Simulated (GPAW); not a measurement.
Crystal: CaC2.

```
Ca C
1.0
    -1.93430    1.93430    3.20211
     1.93430   -1.93430    3.20211
     1.93430    1.93430   -3.20211
Ca C
1 2
Cartesian
  0.0000 0.0000 0.0000
  0.0000 0.0000 2.5752
  0.0000 0.0000 3.8290
```

The cell comes from a database or a generator and needn't be the stable form of this composition.

* Program: GPAW 26.7.0
* Task: relaxation of cell and atoms
* Functional: PBEsol
* Dispersion: D4
* Potentials or basis: PAW data sets generated in the run's folder for this functional
* Cutoff: 800 eV
* Basis: pw
* k mesh: 6 × 6 × 6
* Occupations: fermi-dirac, width 0.05 eV
* Spin: no spin polarisation

At the start: pressure -2.0 GPa; volume 15.97 Å³/atom.

How do energy, volume and symmetry change on relaxing?

Over 12 steps the energy falls by 6.7 meV/atom and the volume is 15.21 Å³/atom (-4.8 %); space group I4/mmm (No. 139, to 0.05 Å).

The path:
| step | energy change (eV) | largest force (eV/Å) | pressure (GPa) | volume (Å³) |
| --- | --- | --- | --- | --- |
| 1 | 0.0000 | 0.6442 | -2.04 | 47.92 |
| 2 | -0.0014 | 0.7130 | -3.56 | 47.78 |
| 3 | -0.0074 | 0.1304 | -2.61 | 47.61 |
| 4 | -0.0128 | 0.2721 | -1.50 | 47.13 |
| 5 | -0.0176 | 0.3937 | -0.23 | 46.31 |
| 6 | -0.0189 | 0.1674 | 0.13 | 45.86 |
| 7 | -0.0192 | 0.0022 | 0.02 | 45.77 |
| 8 | -0.0194 | 0.0755 | -0.08 | 45.75 |
| 9 | -0.0197 | 0.1328 | -0.17 | 45.71 |
| 10 | -0.0199 | 0.1078 | -0.15 | 45.67 |
| 11 | -0.0200 | 0.0366 | -0.05 | 45.64 |
| 12 | -0.0200 | 0.0042 | -0.01 | 45.64 |

Final structure:
```xyz
3
Lattice="-1.8991 1.8991 3.1635 1.8991 -1.8991 3.1635 1.8991 1.8991 -3.1635" Properties=species:S:1:pos:R:3 pbc="T T T"
Ca    0.0000    0.0000    0.0000
C     0.0000    0.0000    2.5336
C     0.0000    0.0000    3.7934
```

Caveat: the real-space grid changes only in steps as the cell moves.

A run of the PBEsol+D4 cell relaxation behind this (3 atoms in its input) needed 8.2 min of wall time on one thread of Arm Neoverse V2. The host was shared, so the time is rough.
